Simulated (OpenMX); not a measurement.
A run of OpenMX 3.8.5 is set up as follows.

The input InTe.dat:

```
System.CurrrentDirectory             ./
System.Name                          InTe
DATA.PATH                            ./DFT_DATA13
level.of.stdout                      1
level.of.fileout                     1
Species.Number                       2
<Definition.of.Atomic.Species
  Te  Te7.0-s3p2d2           Te_PBE13
  In  In7.0-s3p2d1           In_PBE13
Definition.of.Atomic.Species>

Atoms.Number                         2
Atoms.SpeciesAndCoordinates.Unit     FRAC
<Atoms.SpeciesAndCoordinates
    1  Te    0.5025930000    0.5042600000    0.4980640000   8.000  8.000
    2  In    0.0013590000    0.0099140000    0.0075650000   6.500  6.500
Atoms.SpeciesAndCoordinates>

Atoms.UnitVectors.Unit               Ang
<Atoms.UnitVectors
     3.8823560000    0.0000000000    0.0000000000
     0.0000000000    3.8823560000    0.0000000000
     0.0000000000    0.0000000000    3.8823560000
Atoms.UnitVectors>

scf.XcType                           GGA-PBE
scf.SpinPolarization                 off
scf.ElectronicTemperature            580.226
scf.energycutoff                     500.0
scf.maxIter                          100
scf.EigenvalueSolver                 band
scf.Kgrid                            7 7 7
scf.Mixing.Type                      rmm-diisk
scf.Init.Mixing.Weight               0.05
scf.Min.Mixing.Weight                0.001
scf.Max.Mixing.Weight                0.3
scf.Mixing.History                   25
scf.Mixing.StartPulay                8
scf.criterion                        1.0e-8
scf.stress.tensor                    on
MD.Type                              nomd
```

Potentials or basis: OpenMX 2013 PBE set, Te7.0-s3p2d2, In7.0-s3p2d1, grid cutoff 500 Ry.

Run with:

```sh
$ openmx InTe.dat -nt 1 > InTe.std
```

(1) Predict the pressure.

(2) Predict the Mulliken charges.

Answers

(1) 0.8 GPa.

(2) Te -0.52; In +0.52 e.

Caveat: the basis of atomic orbitals isn't converged, which shifts pressures, moduli and gaps.

The PBE single point behind this (2 atoms in its input) took 99 s of wall time on one thread of Arm Neoverse N1. The host was shared with other jobs, which can slow a run.
